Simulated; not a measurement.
CrTe2:

```
CELL_PARAMETERS angstrom
3.86326 0.00000 0.00000
-1.93163 3.34568 0.00000
0.00000 0.00000 6.19955
ATOMIC_POSITIONS crystal
Te 0.66667 0.33333 0.74788
Te 0.33333 0.66667 0.25212
Cr 0.00000 0.00000 0.50000
```

The cell is a database's computed one.

Base run:

```yaml
Program: an electronic-structure code
Functional: PBEsol
Potentials_or_basis: built-in PAW
Cutoff: "420 eV (not typed: the program's choice for these potentials)"
k_mesh: 8 × 8 × 5
Occupations: fermi-dirac, width 0.05 eV
Spin: collinear spin, ferromagnetic start
Starting_moments: "[0.0, 0.0, 3.0] μB"
Hubbard_terms: Cr d U = 6 eV
```

Its results: band gap on the k mesh none (metal or under the smearing width); pressure 3.2 GPa; net moment 2.92 μB per cell; site moments Te -0.32; Cr +3.67 μB; largest force 0.634 eV/Å.

**Question.** The run is repeated on the same cell with these changes: hubbard terms from Cr d U = 6 eV to Cr d U = 1 eV. What comes out?

**Answer.** Band gap on the k mesh none (metal or under the smearing width); pressure -2.8 GPa; net moment 2.57 μB per cell; site moments Te -0.18; Cr +2.92 μB; largest force 0.139 eV/Å.

Caveats: the magnetic or orbital state may not be the lowest; spin-orbit coupling is left out, which moves the levels of the heavy elements; this functional lacks dispersion, which binds the layers, so the pressure and a relaxed spacing across them are unreliable; a cell with one magnetic atom can't hold antiferromagnetic order, which such compounds often take; the PAW data sets come from PBE, with cores solved anew for the run's functional, which leaves a small shift of forces and pressure; the U is typed as a test and isn't derived for this compound.

Time and hardware: two timed runs behind this (PBEsol+U band structure; inputs of 3 atoms) needed 13 s of wall time each, on 2 threads of Arm Neoverse V2. Launch command: `dft run input.yaml --threads 2 --pin off --max-ram 5632MiB --backend cpu --events-out ev --progress --plain --runs-dir out`. The hosts were shared with other jobs. The program was a development build.
